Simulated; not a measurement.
## How long does this run take?

```yaml
crystal:
  lattice:
    - [0.0, 5.1292, 5.1292]
    - [5.1292, 0.0, 5.1292]
    - [5.1292, 5.1292, 0.0]
  atoms:
    - { symbol: Li, position: [0.5, 0.0, 0.0] }
    - { symbol: Li, position: [0.5, 0.0, 0.5] }
    - { symbol: Li, position: [0.0, 0.5, 0.5] }
    - { symbol: Li, position: [0.0, 0.5, 0.0] }
    - { symbol: Li, position: [0.5, 0.5, 0.0] }
    - { symbol: Li, position: [0.0, 0.0, 0.5] }
    - { symbol: Co, position: [0.0, 0.0, 0.0], spin: 3.0 }
    - { symbol: Cl, position: [0.757, 0.243, 0.243] }
    - { symbol: Cl, position: [0.243, 0.757, 0.243] }
    - { symbol: Cl, position: [0.243, 0.757, 0.757] }
    - { symbol: Cl, position: [0.757, 0.243, 0.757] }
    - { symbol: Cl, position: [0.243, 0.243, 0.757] }
    - { symbol: Cl, position: [0.757, 0.757, 0.243] }
    - { symbol: Cl, position: [0.25, 0.25, 0.25] }
    - { symbol: Cl, position: [0.75, 0.75, 0.75] }
magnetization:
  spin_polarized: true
kpoints:
  mp_grid: { grid: [5, 5, 5] }
scf:
  occupations: { method: fermi_dirac, width: 0.02 }
hamiltonian:
  xc: pbe
  pseudopotentials: { kind: paw }
output:
  forces: true
  stress: true
  populations: true
  efg:
    quadrupole_moments_barn: { Li: -0.0401, Co: 0.42, Cl: -0.08112 }
    contact_densities: true
relax:
  f_tol: 0.02
  max_steps: 60
```

```sh
dft run input.yaml --threads 1 --pin off --max-ram 2560MiB --backend cpu --events-out ev --progress --plain --runs-dir out
```

It runs on 1 thread of Arm Neoverse V2 (aarch64; 8 cores open to the job, memory cap 2.5 GiB, no GPU), a shared host with a load of 0.8 a core.

Question: How much time and memory should be set aside?

Answer: About 65 s of wall time (66 s of CPU time) and 0.73 GiB. The run holds 91 valence electrons in 62 bands, about 5209 plane waves a k-point and 10 irreducible k-points, and took 24 SCF iterations, over 3 ionic steps. Times on a shared host vary by tens of per cent.
